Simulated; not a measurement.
The guess for MoWS4 was made by a generator: random cell by space group and Wyckoff sites (F-43m, No. 216). Lengths were set from tabulated atomic sizes, so they are only a guess.

```cif
data_structure
_symmetry_space_group_name_H-M 'F-43m'
_symmetry_Int_Tables_number 216
_cell_length_a 8.1685
_cell_length_b 8.1685
_cell_length_c 8.1685
_cell_angle_alpha 90.000
_cell_angle_beta 90.000
_cell_angle_gamma 90.000
_cell_volume 545.03
loop_
_atom_site_label
_atom_site_type_symbol
_atom_site_symmetry_multiplicity
_atom_site_Wyckoff_symbol
_atom_site_fract_x
_atom_site_fract_y
_atom_site_fract_z
_atom_site_occupancy
Mo1 Mo 4 b 0.50000 0.00000 0.00000 1
W1 W 4 a 0.00000 0.00000 0.00000 1
S1 S 16 e 0.12670 0.37330 0.62670 1
```

Theory: DFT PBE, scalar-relativistic, plane waves, PAW. Cutoff 420 eV, Gaussian smearing, Γ-centred meshes. Cell and atoms relax first on a coarse mesh and then on a finer one. In between, the cell is made exact in the group found at 0.06 Å. In metals the finer mesh still leaves noise of several meV/atom or more. The steps can't lower the symmetry of their start. Collinear spin, starting moments Mo 1.0 μB.

A guess keeps its type if space group and coordination stay and the shape of the cell changes little (axis ratios within about 15 %, angles within 6°); the volume may change.

Question: Will the relaxed cell still be of the starting type?

Answer: It keeps its type. The symmetry stays F-43m (No. 216). The volume per atom grows by 53.4 %, from 22.7 to 34.8 Å³. The shortest distance goes from 1.79 Å (W–S) to 2.20 Å (W–S). Counting neighbours within 15 % of an atom's shortest distance, the start has Mo 12, S 1, W 4 and the end Mo 12, S 1, W 4.

The last run used collinear spin, an 8×8×8 mesh for its 6-atom cell and Gaussian smearing of 0.10 eV. Weakly bound directions are ill-defined at this level, which has no dispersion term. Spin–orbit coupling, which can matter for W, is left out. The magnetic state reached may not be the lowest. A structure relaxed within its symmetry needn't be a true minimum. Another cell of MoWS4 relaxed alike but without spin, in P3m1 (a Materials Project cell), lies 1.68 eV/atom lower, so this cell isn't the stable form at this level.

Wall times with 6 atoms in the input, where recorded: PBE single point, 11 s; PBE cell relaxation (3 runs), 1.7 to 4.1 min each. They ran on one thread of Arm Neoverse V1. Launch command: `dft run input.yaml --threads 1 --pin off --max-ram 2560MiB --backend cpu --events-out ev --progress --plain --runs-dir out`. The times give a sense of scale, and aren't a controlled comparison. The hosts were shared with other jobs. The program was a development build.
